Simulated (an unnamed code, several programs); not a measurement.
BaMg2As2 (P-3m1) from a database structure, relaxed with r2SCAN in the unnamed code (plane waves, PAW): it is trigonal, P-3m1 (No. 164); a = 4.486 Å, c = 7.756 Å in the conventional setting, 27.03 Å³ an atom. Ba has 6 As at 3.35 Å; Mg has 4 As at 2.70–2.71 Å; As has 4 Mg at 2.70–2.71 Å and 3 Ba at 3.35 Å. The cell was then scaled with its shape and fractional coordinates held, which makes it stiffer than a relaxed compression. The values are computed, spin-unpolarised, and not measurements.

```tsv
V (Å³/atom)	E (meV/atom)
25.411	16.90
27.033	0.00
27.844	3.68
28.655	13.93
```

Problem. Pass a cubic E = c₀ + c₁u + c₂u² + c₃u³, with u = V − 27.236 Å³, through these points.

Solution. c₀ = 0.24, c₁ = +2.354, c₂ = 5.643, c₃ = -0.3554 (meV and Å³).

Problem. Where is the minimum, and what bulk modulus follows?

Solution. dE/du = 0 at u = -0.205, so V₀ = 27.03 Å³. B = V₀ d²E/dV² = 27.03 × (2c₂ + 6c₃u) = 27.03 × 11.722 = 317 meV/Å³, and 1 meV/Å³ is 0.16022 GPa: 51 GPa. A third-order Birch-Murnaghan fit to all five points gives 27.03 Å³ and 50 GPa.

Problem. Predict the energy and the pressure at the withheld volume, 26.222 Å³.

Solution. With u = -1.014: E ≈ 4.03 meV and P = −dE/dV ≈ +1.63 GPa. The run gives 3.98 meV and, from its stress, +1.62 GPa.

Timing: 5 of the runs behind this (r2SCAN single point; inputs of 5 atoms) took 6.9 to 7.5 s of wall time each (median 7.4 s), on 2 threads of Arm Neoverse V2. Launch command: `dft run input.yaml --threads 2 --pin off --max-ram 3686MiB --backend cpu --events-out ev --progress --plain --runs-dir out`. The hosts were shared, so the times are rough. The unnamed code was a development build.
